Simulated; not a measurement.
# V: the effect of fixed moment

Crystal: V.

```
V
1.0
    -0.07565    2.04813    1.85486
     1.90213    0.02634    1.75288
     1.88239    1.92639    0.04608
V
1
Direct
  0.00000 0.00000 0.00000
```

This isn't the form of V at room conditions, which is bcc.

The cell isn't the ideal one: cell sheared at random, sigma 0.06, atoms nudged by 0.01 Å.

Alike in all runs:

* Program: an electronic-structure code
* Task: single point
* Functional: PBE
* Potentials or basis: built-in PAW
* Cutoff: 420 eV (not typed: the program's choice for these potentials)
* k mesh: 10 × 10 × 10
* Occupations: fermi-dirac, width 0.05 eV

**Question.** One run gave: energy over the lowest run 134.8 meV/atom; pressure 7.7 GPa. Which fixed moment did it use?
A. 1.5
B. 4
C. 2.5
D. 1
E. 0.5

**Answer.** D.

| fixed moment | spin | starting moments | energy over the lowest run (meV/atom) | pressure (GPa) |
| --- | --- | --- | --- | --- |
| 0 | collinear spin, program default start | - | 0.0 | 3.2 |
| 0.5 | collinear spin, ferromagnetic start | [0.5] μB | 27.3 | 4.3 |
| 1 | collinear spin, ferromagnetic start | [1.0] μB | 134.8 | 7.7 |
| 1.5 | collinear spin, ferromagnetic start | [1.5] μB | 335.1 | 12.7 |
| 2 | collinear spin, ferromagnetic start | [2.0] μB | 629.5 | 20.4 |
| 2.5 | collinear spin, ferromagnetic start | [2.5] μB | 1024.1 | 30.4 |
| 3 | collinear spin, ferromagnetic start | [3.0] μB | 1520.0 | 42.6 |
| 4 | collinear spin, ferromagnetic start | [4.0] μB | 2943.2 | 70.0 |

Caveats: the total moment is fixed, so each spin has its own Fermi level; the thresholds are loose for stress; the pressure on the cell as given is tens of GPa (some runs).

Run times: 8 timed runs behind this (PBE single point) took 3.2 to 10 s of wall time each (median 8.5 s), on 2 threads of Arm Neoverse V1. Launch command: `dft run input.yaml --threads 2 --pin off --max-ram 5632MiB --backend cpu --events-out ev --progress --plain --runs-dir out`. The hosts were shared with other jobs. The program was a development build.
